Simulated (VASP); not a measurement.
# GaAs: a run that fails (partial densities of the band edges)

GaAs, F-43m (no. 216), 2 atoms in the cell. PBE, partial densities of the band edges; PAW potentials As, Ga_d (PBE set).

INCAR.step1:
```
SYSTEM = GaAs
  PREC = Accurate
  ENCUT = 500
  EDIFF = 1E-6
  ISMEAR = 0
  SIGMA = 0.02
  LASPH = .TRUE.
  LREAL = .FALSE.
  ALGO = Normal
  NELM = 120
  LWAVE = .TRUE.
  LCHARG = .FALSE.
  NBANDS = 16
  KPAR = 2
  GGA = PE
  ISYM = -1
```

INCAR.step2, as INCAR.step1 but for:
```
- LWAVE = .TRUE.
- KPAR = 2
+ ISTART = 1
+ LWAVE = .FALSE.
+ LPARD = .TRUE.
+ IBAND = 999
+ KPUSE = 1
```

KPOINTS:
```
Automatic mesh
0
Gamma
  4 4 4
  0 0 0
```

POSCAR:
```
GaAs
1.0
    0.0000000000      2.8268500000      2.8268500000
    2.8268500000      0.0000000000      2.8268500000
    2.8268500000      2.8268500000      0.0000000000
As Ga
1 1
Direct
    0.7500000000      0.7500000000      0.7500000000
    0.0000000000      0.0000000000      0.0000000000
```

Commands (each step's output is kept before the next begins):
```
cat potpaw_PBE.64/As/POTCAR potpaw_PBE.64/Ga_d/POTCAR > POTCAR
cp INCAR.step1 INCAR
mpirun -np 2 vasp_std > vasp.out
cp INCAR.step2 INCAR
mpirun -np 1 vasp_std > vasp.out
```

VASP's last message:
```
One or more band numbers passed in IBAND are larger than the total number of bands in WAVECAR. Please adjust your input and restart
```

## What went wrong?

Cause: band index beyond the bands computed.

Changes that mend it:
```
(step 2)
- IBAND = 999
+ IBAND = 7 8 9
```
